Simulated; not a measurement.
## Energy, volume and coordination in BaS

Computed with DFT PBE, scalar-relativistic, plane waves, PAW. Settings: cutoff 420 eV, Γ-centred meshes spaced at most about 0.3 Å⁻¹ (2π included), Gaussian smearing. No spin polarisation.

These are static total energies at zero pressure. Rows are sorted by volume; energies count from the lowest form computed. Coordination counts S atoms around Ba (those within 1.25 times the shortest such distance or 1.15 times the sum of covalent radii; a plus sign parts nearer from farther groups). The table shows 5 of 7 forms computed.

| row | form | source | atoms | coordination | V (Å³/atom) | gap on mesh (eV) | ΔE (meV/atom) |
| --- | --- | --- | --- | --- | --- | --- | --- |
| 1 | Cmcm | invented | 4 | Ba 5+2 | 31.2 | 2.09 | 139 |
| 2 | tungsten carbide type, P-6m2 | invented | 2 | Ba 6 | 32.8 | 2.04 | ? |
| 3 | rock salt type, Fm-3m | COD | 2 | Ba 6 | 33.2 | 2.23 | 0 |
| 4 | nickel arsenide type, P6_3/mmc | invented | 4 | Ba 6 | 33.4 | 2.42 | 101 |
| 5 | zinc blende type, F-43m | invented | 2 | Ba 4 | 43.5 | 2.75 | 229 |

The cell of row 2:

```cif
data_structure
_symmetry_space_group_name_H-M 'P-6m2'
_symmetry_Int_Tables_number 187
_cell_length_a 4.3655
_cell_length_b 4.3655
_cell_length_c 3.9781
_cell_angle_alpha 90.000
_cell_angle_beta 90.000
_cell_angle_gamma 120.000
_cell_volume 65.65
loop_
_atom_site_label
_atom_site_type_symbol
_atom_site_symmetry_multiplicity
_atom_site_Wyckoff_symbol
_atom_site_fract_x
_atom_site_fract_y
_atom_site_fract_z
_atom_site_occupancy
Ba1 Ba 1 a 0.00000 0.00000 0.00000 1
S1 S 1 d 0.33333 0.66667 0.50000 1
```

Question: Estimate the missing energy, and say where the row ranks.

Answer: 137 meV/atom, which puts it above row 4 and level, within the accuracy, with row 1. Counting S atoms around Ba, row 2 and the lowest form (row 3) both have Ba 6. Shaken at random and relaxed again, this cell came back. Checks: no imaginary mode on a 3×3×4 q mesh.

The lowest form is a structure that the Crystallography Open Database (COD) lists.

Kohn–Sham gaps at this level usually fall short of measured ones. Cells without such a test can be saddle points. Some types were kept out of the candidates beforehand, so the set may lack a known form.
